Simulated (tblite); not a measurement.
## TlI: one setting at a time in tblite

Simulated with tblite 0.8.0. This is a test of settings. The cell began as a measured structure and was relaxed with r2SCAN+rVV10 in plane waves (unnamed code). All runs are without spin polarisation.

The symmetry is Cmcm (No. 63, orthorhombic); a = 4.574 Å, b = 12.842 Å, c = 5.202 Å in the conventional setting, 38.20 Å³ an atom. Around Tl lie 7 I at 3.32–3.85 Å; around I lie 7 Tl at 3.32–3.85 Å.

The base run uses GFN1-xTB on a cluster of 32 atoms.

```python
import json
from ase import Atoms
from ase.build import make_supercell
from ase.units import Bohr, GPa, Hartree
from tblite.interface import Calculator

atoms = Atoms(['Tl', 'Tl', 'I', 'I'],
              cell=[[2.287205, -6.421116, 0.0], [2.287205, 6.421116, 0.0], [0.0, 0.0, 5.201621]],
              scaled_positions=[[0.603991, 0.396009, 0.25], [0.396009, 0.603991, 0.75], [0.862496, 0.137504, 0.25], [0.137504, 0.862496, 0.75]],
              pbc=True)
cluster = make_supercell(atoms, [[2, 2, 0], [-1, 1, 0], [0, 0, 2]])
calc = Calculator('GFN1-xTB', cluster.numbers, cluster.positions / Bohr, lattice=cluster.cell[:] / Bohr, periodic=cluster.pbc)
calc.set('temperature', 0.02 / Hartree)
calc.set('max-iter', 150)
res = calc.singlepoint()
levels = res.get('orbital-energies') * Hartree
nv = round(res.get('orbital-occupations').sum() / 2)
cells = len(cluster) // len(atoms)
out = {'energy_per_cell': res.get('energy') * Hartree / cells, 'homo': levels[nv - 1], 'lumo': levels[nv],
       'stress': (-res.get('virial') * Hartree / cluster.get_volume() / GPa).tolist(), 'charges': res.get('charges')[:len(atoms)].tolist(), 'electrons': 2 * nv / cells}
json.dump(out, open('results.json', 'w'))
for key, value in out.items():
    print(key, value)
```

Command: `python run.py`. It took 1.2 s on 1 thread of Arm Neoverse V1 (shared host), peak memory 0.099 GiB.

It converged with a gap of 2.53 eV and a pressure of -0.56 GPa (positive in compression). xTB was fitted to molecules, so gaps, charges and pressures of solids can be far off.

Each further run moved one setting: method (Hamiltonian); temperature (electronic temperature in eV); mixer-damping (damping of the charge mixer); max-iter (limit on cycles); cluster (size of the cluster in conventional cells). Changes are from the base run, which isn't itself converged in every setting; energies of another Hamiltonian, functional, basis or charge aren't compared, and those at a high electronic temperature are mostly its entropy term.

```tsv
setting	how it ended	gap change (eV)	energy change (meV/atom)	pressure change (GPa)	time (s)
method = IPEA1-xTB	converged	0.20	–	-1.62	1.1
temperature = 0.1	converged	0.00	0.0	0.00	1.2
mixer-damping = 0.7	converged	0.00	0.0	0.00	1.2
max-iter = 2 (poor on purpose)	not converged	–	–	–	1.1
cluster = 1x1x1 (poor on purpose)	converged	1.43	-450.4	-2.12	0.88
cluster = 3x2x3	converged	0.09	-197.4	-1.25	6.7
```

temperature = 0.1 changes nothing that matters here. mixer-damping = 0.7 changes nothing that matters here. With max-iter = 2 the cycle ended unconverged.

The end of the log, shortened, for max-iter = 2:

```
------------------------------------------------------------
  cycle        total energy    energy error   density error
------------------------------------------------------------
      1     -83.54769540067  -8.3333015E+01   2.6268263E-01
      2     -83.11561800085   4.3207740E-01   2.9543870E-01
------------------------------------------------------------
 total:                                   0.375 sec
tblite.exceptions.TBLiteRuntimeError: SCF not converged in 2 cycles
```

Spin-orbit coupling is left out; in compounds of Pb, Bi, Tl or Hg it can lower a gap by up to about 1 eV, split its edges or invert the bands.
